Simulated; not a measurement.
## VSe2: the effect of fixed moment

The system is VSe2.

```
Se V
1.0
     3.35500    0.00000    0.00000
    -1.67750    2.90552    0.00000
     0.00000    0.00000    6.13400
Se V
2 1
Direct
  0.66667 0.33333 0.75000
  0.33333 0.66667 0.25000
  0.00000 0.00000 0.00000
```

Alike in all runs:

- Program: an electronic-structure code
- Task: single point
- Functional: PBE
- Potentials or basis: built-in PAW
- Cutoff: 420 eV (not typed: the program's choice for these potentials)
- k mesh: 8 × 8 × 4
- Occupations: fermi-dirac, width 0.05 eV

Q: One run gave: energy over the lowest run 69.5 meV/atom; pressure 5.2 GPa; largest force 0.50 eV/Å. Which fixed moment did it use?
A. 0
B. 1.5
C. 2.5
D. 0.5
E. 2

A: B.

| fixed moment | spin | starting moments | energy over the lowest run (meV/atom) | pressure (GPa) | largest force (eV/Å) |
| --- | --- | --- | --- | --- | --- |
| 0 | collinear spin, program default start | - | 5.7 | 2.0 | 0.36 |
| 0.5 | collinear spin, ferromagnetic start | [0.0, 0.0, 0.5] μB | 0.0 | 2.6 | 0.36 |
| 1 | collinear spin, ferromagnetic start | [0.0, 0.0, 1.0] μB | 8.3 | 3.8 | 0.35 |
| 1.5 | collinear spin, ferromagnetic start | [0.0, 0.0, 1.5] μB | 69.5 | 5.2 | 0.50 |
| 2 | collinear spin, ferromagnetic start | [0.0, 0.0, 2.0] μB | 182.8 | 6.4 | 0.69 |
| 2.5 | collinear spin, ferromagnetic start | [0.0, 0.0, 2.5] μB | 325.6 | 7.9 | 0.80 |
| 3 | collinear spin, ferromagnetic start | [0.0, 0.0, 3.0] μB | 505.0 | 9.8 | 0.89 |
| 4 | collinear spin, ferromagnetic start | [0.0, 0.0, 4.0] μB | 926.9 | 14.4 | 1.56 |

Caveats: this functional lacks dispersion, which binds the layers, so the pressure and a relaxed spacing across them are unreliable; the total moment is fixed, so each spin has its own Fermi level; the thresholds are loose for stress; forces of over 1 eV/Å show positions far from the minimum, so gaps and moduli don't describe the material at rest (some runs).

Time and hardware: 8 timed runs behind this (PBE single point; inputs of 3 atoms) took 2.7 to 7.1 s of wall time each (median 5.6 s), on 2 threads of Arm Neoverse V1. Launch command: `dft run input.yaml --threads 2 --pin off --max-ram 5632MiB --backend cpu --events-out ev --progress --plain --runs-dir out`. The hosts were shared with other jobs. The program was a development build.
